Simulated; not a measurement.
## ZrOs: energy along a strain

ZrOs, Pm-3m, a = 3.273 Å. The structure is a COD entry; whether it is the stable form wasn't checked. The program: r2SCAN, PAW, 500 eV, Γ-centred 18×18×18 mesh on 2 atoms, Gaussian smearing 0.15 eV; no spin polarisation. Cell vectors (Å): 3.273 0.000 0.000; 0.000 3.273 0.000; 0.000 0.000 3.273. The cell is strained by x per cent times the pattern (1 0 0 0 0 0) in the order xx yy zz yz xz xy (engineering shears), with fractional coordinates held. y is the free energy over the start, V0 = 17.530 Å³/atom.

| x (%) | y (meV/atom) |
| --- | --- |
| -4.00 | ? |
| -3.00 | 20.57 |
| -2.00 | 8.97 |
| -1.00 | 2.20 |
| 0.00 | 0.00 |
| 1.00 | 2.10 |
| 2.00 | 8.28 |
| 3.00 | 18.33 |
| 4.00 | 32.04 |

Task: Fit y = c2 x² + c3 x³ to the other rows, get the stiffness along the pattern, and predict the missing energy.

Result: Least squares on the rows shown. y = 2.1626 x² − 0.040464 x³. The clamped-ion stiffness p·C·p = 2 × 21.63 eV × 160.2 / 17.530 Å³ = 395 GPa, which is C11 in these axes. At x = -4.00 the fit asked for gives 37.19 meV/atom. The run gave 37.30 meV/atom, so the fit is 0.11 meV/atom too low, a small miss on the scale of the series.

Spin–orbit coupling is left out, which can shift energies with elements as heavy as these.

Cost: 9 runs of about 5.4 core-minutes in all, on Arm Neoverse V2 (shared hosts).